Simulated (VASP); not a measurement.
Input of a VASP 6.6.1 run:

INCAR

```
SYSTEM = Cu2Se
ALGO = Fast
EDIFF = 1E-6
ENCUT = 520
GGA = PE
ISIF = 2
ISMEAR = 0
LASPH = .TRUE.
LCHARG = .TRUE.
LELF = .TRUE.
LREAL = .FALSE.
LVHAR = .TRUE.
LWAVE = .FALSE.
NBANDS = 21
NELM = 100
PREC = Accurate
SIGMA = 0.1
```

KPOINTS

```
k-points
0
G
  12 12 12
  0 0 0
```

Contents of POSCAR:

```
Cu2Se
1.0
    0.0000000000      2.9168667912      2.9168667912
    2.9168667912      0.0000000000      2.9168667912
    2.9168667912      2.9168667912      0.0000000000
Cu Se
2 1
Direct
    0.7500000000      0.7500000000      0.7500000000
    0.2500000000      0.2500000000      0.2500000000
    0.0000000000      0.0000000000      0.0000000000
```

Potentials or basis: VASP PAW PBE potentials, release 64 (Cu, Se).

Launch:

```console
$ cat potpaw_PBE.64/Cu/POTCAR potpaw_PBE.64/Se/POTCAR > POTCAR
$ mpirun -np 1 vasp_std > vasp.out
```

(1) What does it give for the pressure?

(2) Estimate the band gap on the k mesh.

Answers

(1) 0.3 GPa.

(2) none (metal or under the smearing width).

Caveat: the run has no spin polarisation.

The PBE single point behind this (3 atoms in its input) needed 63 s (wall time) on one MPI rank of Intel Xeon Platinum 8488C (Sapphire Rapids). The host was shared with other jobs, which can slow a run.
